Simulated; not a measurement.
# Li7Br3O2 under changes of volume

One of the cells (14.660 Å³/atom); the others are scaled copies at fixed shape and fractional positions:

```
CELL_PARAMETERS angstrom
-2.01750 2.01750 10.80500
2.01750 -2.01750 10.80500
2.01750 2.01750 -10.80500
ATOMIC_POSITIONS crystal
Br 0.50000 0.50000 0.00000
Br 0.68660 0.68660 0.00000
Br 0.31340 0.31340 0.00000
O 0.90670 0.90670 0.00000
O 0.09330 0.09330 0.00000
Li 0.81350 0.81350 0.00000
Li 0.18650 0.18650 0.00000
Li 0.00000 0.00000 0.00000
Li 0.90670 0.40670 0.50000
Li 0.40670 0.90670 0.50000
Li 0.09330 0.59330 0.50000
Li 0.59330 0.09330 0.50000
```

```yaml
Program: an electronic-structure code
Functional: PBE
Potentials_or_basis: built-in PAW
Cutoff: "420 eV (not typed: the program's choice for these potentials)"
k_mesh: 9 × 9 × 9
Occupations: fermi-dirac, width 0.05 eV
Spin: no spin polarisation
```

```tsv
volume (Å³/atom)	energy over the lowest point (meV/atom)	pressure (GPa)	gap on the mesh (eV)	largest force (eV/Å)
13.780	0.98	1.0	4.41	0.417
14.073	0.00	0.1	4.28	0.444
14.367	0.67	-0.8	4.16	0.469
14.660	2.83	-1.6	4.05	0.491
14.953	6.34	-2.3	3.95	0.512
15.246	?	?	?	?
15.539	16.83	-3.4	3.75	0.550
```

Problem. What does the run at 15.246 Å³/atom give?

Solution. Energy over the lowest point 11.04 meV/atom; pressure -2.9 GPa; gap on the mesh 3.84 eV; largest force 0.532 eV/Å.

Worked out: A Birch-Murnaghan fit of order 3 (a polynomial in V^(-2/3)) to the other rows has its minimum at 14.10 Å³/atom with B0 = V·E''(V) = 43 GPa and B' = 4.1 at fixed shape and positions, which overstates the stiffness. It gives 11.04 meV/atom at 15.246 Å³/atom, against the run's 11.04, and -dE/dV = -2.9 GPa, against -2.9. A parabola through the other rows of the gap, of slope -5.03 eV per unit of ln V there, gives 3.85 eV, against the run's 3.84.

Energies are extrapolated to zero smearing.

Caveats: odd divisions of the mesh miss points on the zone boundary, where band edges often lie, so the gap on the mesh can be too wide.

A mesh can miss the band edges. Spin-orbit coupling on Br is left out.

Timing: 7 timed runs behind this (PBE single point; inputs of 12 atoms) needed 8.1 to 11 s of wall time each (median 8.6 s), on 4 threads of Arm Neoverse V1. Launch command: `dft run input.yaml --threads 4 --pin off --max-ram 11264MiB --backend cpu --events-out ev --progress --plain --runs-dir out`. The hosts were shared, and the program was a development build.
